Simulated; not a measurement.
MgBr2 with hydrogen replacing Br: which input changes reach the field gradients?

Cell: a supercell of MgBr2 (CdI2 type, P-3m1) built from a COD entry (the entry's cell lengths or inner coordinates differ somewhat from later room-temperature determinations), with all atoms left at the host's positions.

```
Mg H Br
1.0
     7.62000    0.00000    0.00000
    -3.81000    6.59911    0.00000
     0.00000    0.00000   12.52000
Mg H Br
8 1 15
Direct
  0.00000 0.00000 0.00000
  0.00000 0.00000 0.50000
  0.00000 0.50000 0.00000
  0.00000 0.50000 0.50000
  0.50000 0.00000 0.00000
  0.50000 0.00000 0.50000
  0.50000 0.50000 0.00000
  0.50000 0.50000 0.50000
  0.16667 0.33333 0.12500
  0.16667 0.33333 0.62500
  0.16667 0.83333 0.12500
  0.16667 0.83333 0.62500
  0.66667 0.33333 0.12500
  0.66667 0.33333 0.62500
  0.66667 0.83333 0.12500
  0.66667 0.83333 0.62500
  0.33333 0.16667 0.37500
  0.33333 0.16667 0.87500
  0.33333 0.66667 0.37500
  0.33333 0.66667 0.87500
  0.83333 0.16667 0.37500
  0.83333 0.16667 0.87500
  0.83333 0.66667 0.37500
  0.83333 0.66667 0.87500
```

Sites (sets of like atoms) are named by element and the number of their first atom in this list.

Reference run. Level of theory: DFT, PBE, plane waves and PAW, scalar-relativistic, 420 eV cutoff, Γ-centred 3×3×2 k-points, Fermi–Dirac smearing 0.01 eV.

It gives V_zz (10²¹ V/m²) Br11 2.20 (η 0.51), Mg1 0.59 (η 0.02), among others. Each of these runs changes the input as listed (caps on SCF iterations aside):

A. hamiltonian.pseudopotentials: {kind: paw} → {kind: nc}
B. hamiltonian.pseudopotentials: {kind: paw} → {kind: paw, source: jth}

(1) Which of these changes matter for the gradients?

Results:

(1) 

```
run  Br11 V_zz (η)  Mg1 V_zz (η)  largest change of a gradient tensor, all atoms                                                                                                                                                                               note
  A              –             –                                               –  refused: output.efg without hamiltonian.pseudopotentials.kind: paw|paw_fr|all_electron or hamiltonian.pseudopotentials.kind: all_electron — the all-electron EFG reconstruction …
  B    2.21 (0.49)   0.62 (0.02)                                            0.04                                                                                                                           converged; another set of PAW files; cutoff taken 900 eV
```

Run B moves a gradient tensor by up to 0.04, on Br18 (V_zz from 1.53 to 1.56); against its own size the tensor moves most on Mg1 among sites above 0.3 (by 0.03, V_zz from 0.59 to 0.62).

On the reference run: The defect repeats with the cell of 24 atoms, so it feels its images: sites between two images don't show the values beside a lone defect, and zeros or small values of η there can come from the images' arrangement. Br and Mg carry a gradient in the pure host already, so the values there aren't the defect's effect alone. The neighbours have not yet relaxed around the defect (largest force 1.4 eV/Å), so a real crystal will differ.
